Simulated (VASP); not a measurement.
GdRh under changes of volume

One of the cells (20.670 Å³/atom); the others are scaled copies at fixed shape and fractional positions:

```
CELL_PARAMETERS angstrom
3.45775 0.00000 0.00000
0.00000 3.45775 0.00000
0.00000 0.00000 3.45775
ATOMIC_POSITIONS crystal
Gd 0.00000 0.00000 0.00000
Rh 0.50000 0.50000 0.50000
```

| Quantity | Value |
| --- | --- |
| Program | VASP 6.6.1 |
| Functional | PBE |
| Potentials or basis | VASP PAW PBE potentials, release 64 (Gd, Rh_pv) |
| Cutoff | 520 eV |
| k mesh | 8 × 8 × 8 |
| Occupations | fermi-dirac, width 0.05 eV |
| Spin | collinear spin, ferromagnetic start |
| Starting moments | [7.0, 0.6] μB |

```tsv
volume (Å³/atom)	energy over the lowest point (meV/atom)	pressure (GPa)	moment (μB per cell)
19.049	?	?	?
19.455	31.68	7.9	7.01
19.860	14.90	5.2	7.01
20.670	0.00	0.6	6.99
21.076	0.67	-1.3	6.99
21.481	6.03	-3.1	6.98
```

Question: What does the run at 19.049 Å³/atom give?

Answer: Energy over the lowest point 55.65 meV/atom; pressure 10.9 GPa; moment 7.01 μB per cell.

Worked out: A Birch-Murnaghan fit of order 3 (a polynomial in V^(-2/3)) to the other rows has its minimum at 20.82 Å³/atom with B0 = V·E''(V) = 102 GPa and B' = 4.4. It gives 55.69 meV/atom at 19.049 Å³/atom, against the run's 55.65, and -dE/dV = 11.0 GPa, against 10.9. A straight line through the other rows of the moment, of slope -0.0155 μB per Å³/atom, extrapolates to 7.02 μB, against the run's 7.01.

Energies are extrapolated to zero smearing.

Caveats: without U or exact exchange the f levels are misplaced, which can shift volumes.

Timing: 6 timed runs behind this (PBE equation of state; inputs of 2 atoms) needed 1.8 to 2.1 min of wall time each (median 2 min), on one MPI rank of Intel Xeon Platinum 8488C (Sapphire Rapids). Launch command: `mpirun -np 1 vasp_std > vasp.out`. The hosts were shared, so the times are rough.
